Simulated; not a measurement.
**Strain response of CuTe**

Computed with an electronic-structure code, DFT PBEsol, scalar-relativistic, plane waves, PAW. Settings: 420 eV cutoff, 16×14×8 k-mesh, Gaussian smearing of 0.10 eV, no spin polarisation.

Starting point, cell and atoms relaxed:

```
CELL_PARAMETERS angstrom
3.20766 0.00000 0.00000
0.00000 3.92091 0.00000
0.00000 0.00000 7.03833
ATOMIC_POSITIONS crystal
Cu 0.00000 0.50000 0.46487
Cu 0.50000 0.00000 0.53513
Te 0.00000 0.00000 0.22730
Te 0.50000 0.50000 0.77270
```

Deformation: biaxial strain in the a-b plane, with the length and tilt of c and the atoms relaxed, all within the symmetry that the strain leaves. Energies are extrapolated to zero smearing. On this cell's mesh the reference holds a stress of up to 0.50 GPa.

Question: Give the structure at -1.0 %.

Answer:
```
CELL_PARAMETERS angstrom
3.17558 0.00000 0.00000
0.00000 3.88171 0.00000
0.00000 0.00000 7.07186
ATOMIC_POSITIONS crystal
Cu 0.00000 0.50000 0.46449
Cu 0.50000 0.00000 0.53551
Te 0.00000 0.00000 0.22579
Te 0.50000 0.50000 0.77421
```
Space group Pmmn (59), 1.7 meV/atom over the relaxed crystal.

Wall times with 4 atoms in the input, where recorded: PBEsol single point, 2 min on one thread of Arm Neoverse N1; PBEsol cell relaxation (3 runs), 4 to 5.6 min each on one thread of Arm Neoverse V2. The times give a sense of scale, and aren't a controlled comparison. The hosts were shared, and the program was a development build.
